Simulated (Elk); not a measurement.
**Deep levels in HoS**

```xyz
2
Lattice="0.0000 2.7357 2.7357 2.7357 0.0000 2.7357 2.7357 2.7357 0.0000" Properties=species:S:1:pos:R:3 pbc="T T T"
Ho    0.0000    0.0000    0.0000
S     2.7357    2.7357    2.7357
```

Atoms are numbered in the order listed.

The conventional cell has a = 5.471 Å, b = 5.471 Å, c = 5.471 Å, α = 90.00°, β = 90.00°, γ = 90.00°. Ho (atom 1) is surrounded by 6 S at 2.74 Å. S (atom 2) is surrounded by 6 Ho at 2.74 Å.

Structure from Materials Project entry mp-1240 (possibly hypothetical), not relaxed further.

Semilocal functionals without a Hubbard term describe localised f shells poorly; where the shell is localised, the real material differs.

Runs of this kind can end on a higher state of the open shell or of the magnetic order, so this needn't be the ground state of the method.

All numbers below come from DFT, PBE, all-electron APW+lo, Dirac cores, scalar-relativistic bands in Elk 11.2.3 with local patches.

Numerical set-up: a Γ-centred 10×10×10 k mesh, Fermi–Dirac smearing of 0.0272 eV, R·Kmax = 8 on the mean sphere radius, lmax = 10, spin-polarised from start moments Ho1 up, ending with a cell moment of 3.38 μB; Elk's stock basis has no local orbital for empty d or f shells, so empty levels can lie too high; no run of a second program bears this one out, and levels, gaps and moments can depend on Elk's basis and start.

Levels are Kohn–Sham eigenvalues in eV below the Fermi level. Cores are solved by the Dirac equation on point nuclei, without Breit or QED terms; the bands are scalar-relativistic. These are initial-state values: measured binding energies are usually larger (except deep s levels of the heaviest atoms), while splittings and shifts carry over better.

Ho1 (sphere radius 2.67 bohr, 65.13 e inside): 1s 55436.1, 2s 9266.6, 2p1/2 8818.8, 2p3/2 7961.8, 3s 2069.2, 3p1/2 1873.46, 3p3/2 1694.47, 3d3/2 1359.28, 3d5/2 1320.18, 4s 407.92, 4p1/2 330.21, 4p3/2 289.99, 4d3/2 162.12, 4d5/2 154.81

Problem. List the core levels of S2.

Solution. 1s 2400.4, 2s 206.60, 2p1/2 152.21, 2p3/2 150.95.

Problem. What are the spin–orbit splittings of the core shells of Ho1?

Solution. 2p 857.0 eV, 3p 179.0 eV, 3d 39.1 eV, 4p 40.2 eV, 4d 7.3 eV.

Time and hardware: the Elk run behind this (2 atoms in its input) took 4.8 min of wall time on one thread (processor not recorded).
